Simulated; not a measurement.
# LiAlO2: two-dimensional strain map

Computed with DFT LDA, scalar-relativistic, plane waves, PAW. The runs took a 420 eV cutoff, a Γ-centred 9×9×9 mesh and Gaussian smearing (0.05 eV). No spin polarisation. Energies are free energies at this smearing, counted from the undisturbed cell; pressure is positive in compression.

The starting cell (relaxed at this level; it needn't be the usual structure):

```xyz
4
Lattice="1.3862 0.8003 4.6485 -1.3862 0.8003 4.6485 0.0000 -1.6006 4.6485" Properties=species:S:1:pos:R:3 pbc="T T T"
Li    0.0000    0.0000    0.0000
Al    0.0000    0.0000    6.9727
O     0.0000    0.0000    3.3379
O     0.0000    0.0000   10.6075
```

The cell is strained by p along both x and y and by q along z, fractional coordinates fixed. Points are written (p, q).

Energy above the undisturbed cell in meV/atom (a dash: not computed):

```csv
p \ q,-0.030,-0.015,0.000,0.015,0.030
-0.030,?,32.6,26.6,?,?
-0.015,18.9,10.4,6.4,6.9,11.5
0.000,8.5,2.1,0.0,2.1,8.1
0.015,?,6.3,6.0,9.5,16.8
0.030,24.6,21.9,23.1,27.9,36.4
```

Fill in the withheld energies.

(-0.030, -0.030): 43.4; (-0.030, 0.015): 25.2; (-0.030, 0.030): 28.3; (0.015, -0.030): 10.8.

Cost: 25 of the runs behind this (LDA single point; inputs of 4 atoms) took 2 to 2.8 s of wall time each (median 2.1 s), on one thread (processor not recorded). The program was a development build.
